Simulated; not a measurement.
**TiSi: band structure with BLYP**

Crystal: TiSi.

```
Ti Si
1.0
     3.79895    0.00000    0.00000
     0.00000    1.80670    2.13948
     0.00000   -1.80670    2.13948
Ti Si
1 1
Cartesian
  0.0000 0.0000 0.1919
  1.8995 0.0000 2.3819
```

The cell comes from a database or a generator and needn't be the stable form of this composition.

```
Program                             : unnamed code
Task                                : band structure
Functional                          : BLYP
Potentials or basis                 : built-in PAW
Cutoff                              : 420 eV (not typed: the program's choice for these potentials)
k mesh                              : 7 × 10 × 10
Occupations                         : fermi-dirac, width 0.05 eV
Spin                                : no spin polarisation
Path                                : [["G", "X", "S", "R", "A", "Z", "G", "Y", "X1", "A1", "T", "Y"], ["Z", "T"]]
Points for each segment of the path : 14
```

```
Pressure               : 5.9 GPa
Largest force          : 0.029 eV/Å
Band gap on the k mesh : none (metal or under the smearing width)
```

Forces on the atoms (eV/Å):
```
Ti   0.000  0.000  0.029
Si   0.000  0.000 -0.029
```

Stress tensor (GPa, compression positive):
```
6.27 0.00 0.00
0.00 5.80 0.00
0.00 0.00 5.60
```

Levels at the corners of the path, in eV from the Fermi level:
```tsv
point	band 5	band 6	band 7	band 8	band 9	band 10	band 11	band 12
Γ	-11.58	-2.24	-1.54	-1.10	1.57	2.32	2.79	5.05
X	-5.91	-3.53	-2.74	-0.77	-0.62	0.01	3.32	3.62
S	-7.61	-6.10	-2.79	-0.87	1.71	2.25	4.09	5.06
R	-7.89	-4.57	-2.46	-1.64	1.40	1.77	1.87	3.22
A	-4.87	-4.53	-3.51	-1.97	1.97	2.04	2.74	4.05
Z	-10.26	-6.27	-0.82	0.51	0.58	1.73	2.88	7.11
Γ	-11.58	-2.24	-1.54	-1.10	1.57	2.32	2.79	5.05
Y	-5.85	-3.67	-1.33	-1.10	-0.78	-0.26	2.82	3.05
X1	-5.91	-3.53	-2.74	-0.77	-0.62	0.01	3.32	3.62
A1	-4.87	-4.53	-3.51	-1.97	1.97	2.04	2.74	4.05
T	-4.74	-3.67	-3.37	-3.23	2.08	2.70	3.09	3.97
Y	-5.85	-3.67	-1.33	-1.10	-0.78	-0.26	2.82	3.05
Z	-10.26	-6.27	-0.82	0.51	0.58	1.73	2.88	7.11
T	-4.74	-3.67	-3.37	-3.23	2.08	2.70	3.09	3.97
```

It took 5.3 s on 2 threads of Arm Neoverse V1, on a shared host, peak memory 0.35 GiB.

Caveat: the PAW data sets come from PBE, with cores solved anew for the run's functional, which leaves a small shift of forces and pressure.
